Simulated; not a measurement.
Levels of theory for K3Sb (P6_3/mmc)

All numbers come from a plane-wave code. The values are computed, non-magnetic, and not measurements.

Structure: an 8-atom cell of K3Sb (P6_3/mmc) from a materials database, at its r2SCAN minimum. It is hexagonal, P6_3/mmc (No. 194); conventional cell a = 6.072 Å, c = 10.765 Å, 42.96 Å³ an atom. K is surrounded by 4 Sb at 3.58–3.94 Å and 1 K at 3.60 Å; K is surrounded by 3 Sb at 3.51 Å; Sb is surrounded by 11 K at 3.51–3.94 Å.

```cif
data_structure
_symmetry_space_group_name_H-M 'P6_3/mmc'
_symmetry_Int_Tables_number 194
_cell_length_a 6.0718
_cell_length_b 6.0718
_cell_length_c 10.7652
_cell_angle_alpha 90.000
_cell_angle_beta 90.000
_cell_angle_gamma 120.000
_cell_volume 343.71
loop_
_atom_site_label
_atom_site_type_symbol
_atom_site_symmetry_multiplicity
_atom_site_Wyckoff_symbol
_atom_site_fract_x
_atom_site_fract_y
_atom_site_fract_z
_atom_site_occupancy
K1 K 4 f 0.33333 0.66667 0.91743 1
K2 K 2 b 0.00000 0.00000 0.25000 1
Sb1 Sb 2 c 0.66667 0.33333 0.75000 1
```

Relaxed lattice by functional, symmetry kept:

| functional | k mesh | a (Å) | c (Å) | volume (Å³/atom) |
| --- | --- | --- | --- | --- |
| PBE | 6×6×2 | 6.122 | 10.874 | 44.12 |
| r2SCAN | 6×6×2 | 6.072 | 10.765 | 42.96 |
| PBEsol | 6×6×2 | 6.010 | 10.664 | 41.70 |

On this one geometry the levels give:
```csv
level,k mesh,gap (eV),kind,edges,least direct gap (eV)
LDA,6×6×4,0.31,indirect,Γ–M (0.77) → Γ,0.33
PBE,6×6×4,0.44,indirect,Γ–M (0.80) → Γ,0.46
PBE+SOC,6×6×4,0.32,direct,Γ,0.32
r2SCAN,6×6×4,0.81,indirect,Γ–M (0.77) → Γ,0.83
HSE06,6×6×2,0.94,indirect,H → Γ,0.94
PBE0,6×6×2,1.51,direct,Γ,1.51
```
PBE, PBE+SOC: smearing of 0.02 eV; the others have fixed occupations.
Wave cutoffs: 420 eV, 500 eV (r2SCAN).
Points off the special ones are mesh points or PBE's searched band edges, reused at the other levels.

HSE06 gives an indirect gap of 0.939 eV, from H to Γ; the least direct gap is 0.944 eV at Γ. Least and direct gap differ so little that the kind isn't settled. Spin-orbit coupling changes the PBE gap by -0.12 eV, to 0.32 eV, and turns it direct.

r2SCAN covers 73 % of the step from PBE to HSE06. Spin-orbit coupling moves the least or the direct gap by up to 0.14 eV, so it has to be included where a tenth of an eV counts. Direct and least gap lie within 0.04 eV at some levels, so the kind of gap isn't settled.

Only the levels marked +SOC include spin-orbit coupling.

The meshes of the hybrids are coarse, so their gaps aren't converged to the digits shown.

Cost: 9 timed runs behind this (inputs of 8 atoms) took 8.3 to 92 s of wall time each (median 19 s), on 2 threads of AMD EPYC 7R13 (Zen 3), plus one NVIDIA H100 GPU for 3 of the runs. Of these: LDA single point, 8.3 s on 2 threads; PBEsol relaxation, 18 s on 2 threads; PBE relaxation, 19 s on 2 threads; r2SCAN single point, 19 s on 2 threads; HSE06 single point, 79 s on one NVIDIA H100 GPU, with 2 threads; PBE0 single point, 92 s on one NVIDIA H100 GPU, with 2 threads. This isn't a like-for-like benchmark. The hosts were shared, so the times are rough. The program was a development build.
